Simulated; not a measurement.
# ZrO2: the effect of strain

ZrO2:

```
Zr O
1.0
     5.14870    0.05149    0.00000
     0.05202    5.20230    0.00000
    -0.84776   -0.00848    5.25516
Zr O
4 8
Direct
  0.27620 0.46030 0.70900
  0.72380 0.96030 0.79100
  0.72380 0.53970 0.29100
  0.27620 0.03970 0.20900
  0.06940 0.16850 0.84630
  0.93060 0.66850 0.65370
  0.93060 0.83150 0.15370
  0.06940 0.33150 0.34630
  0.44900 0.74410 0.97920
  0.55100 0.24410 0.52080
  0.55100 0.25590 0.02080
  0.44900 0.75590 0.47920
```

The cell isn't the ideal one: strained by +2 %.

Alike in all runs:

```yaml
Program: an electronic-structure code
Task: single point
Functional: PBE
Potentials_or_basis: built-in PAW
Cutoff: "420 eV (not typed: the program's choice for these potentials)"
k_mesh: 4 × 4 × 4
Occupations: fermi-dirac, width 0.05 eV
Spin: no spin polarisation
```

Task: One run gave: pressure 4.9 GPa; largest force 0.24 eV/Å. Which strain did it use?
A. -0.01
B. 0.02
C. 0

Result: A.

```tsv
strain	pressure (GPa)	largest force (eV/Å)
0.02	5.0	0.34
0	4.9	0.14
-0.01	4.9	0.24
```

Timing: 3 timed runs behind this (PBE single point; inputs of 12 atoms) needed 3 to 4.9 s of wall time each, on 4 threads of Arm Neoverse V1 or Arm Neoverse V2. The hosts were shared, so the times are rough. The program was a development build.
